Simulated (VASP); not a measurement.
Input of a VASP 6.6.1 run:

The input INCAR:

```
PREC = Accurate ; ENCUT = 520
EDIFF = 1E-7 ; ISMEAR = -1
SIGMA = 0.1 ; LREAL = False
LASPH = True ; NELM = 100
ALGO = Normal ; ISIF = 2
LWAVE = False ; LCHARG = False
GGA = PE ; NBANDS = 30
```

KPOINTS

```
regular mesh
0
Gamma
  5 5 5
```

Contents of POSCAR:

```
Al2CdS4
1.0
    0.0000000000      5.5502590000      0.0000000000
    5.5502590000      0.0000000000      0.0000000000
    2.7751290000      2.7751290000     -5.1472570000
S Cd Al
4 1 2
Direct
    0.3700000000      0.3800000000      0.7400000000
    0.6200000000      0.1100000000      0.2600000000
    0.8900000000      0.8800000000      0.7400000000
    0.1200000000      0.6300000000      0.2600000000
    0.5000000000      0.5000000000      0.0000000000
    0.7500000000      0.2500000000      0.5000000000
    0.0000000000      0.0000000000      0.0000000000
```

Potentials or basis: VASP PAW PBE potentials, release 64 (S, Cd, Al).

Command:

```console
$ cat potpaw_PBE.64/S/POTCAR potpaw_PBE.64/Cd/POTCAR potpaw_PBE.64/Al/POTCAR > POTCAR
$ mpirun -np 1 vasp_std > vasp.out
```

Q: What does it give for the largest force?

A: 1.916 eV/Å.

Q: What does it give for the pressure?

A: 0.5 GPa.

Q: Estimate the band gap on the k mesh.

A: 2.68 eV, direct.

Forces on the atoms (eV/Å):
```
S   -1.606 -0.651  0.818
S   -0.651  1.606 -0.818
S    1.606  0.651  0.818
S    0.651 -1.606 -0.818
Cd   0.000  0.000  0.000
Al   0.000  0.000  0.000
Al   0.000  0.000  0.000
```

Caveat: forces of over 1 eV/Å show positions far from the minimum, so gaps and moduli don't describe the material at rest.

Timing: the PBE single point behind this (7 atoms in its input) took 2.9 min of wall time on one MPI rank of AMD EPYC 7R43 (Zen 3). The host was shared with other jobs, which can slow a run.
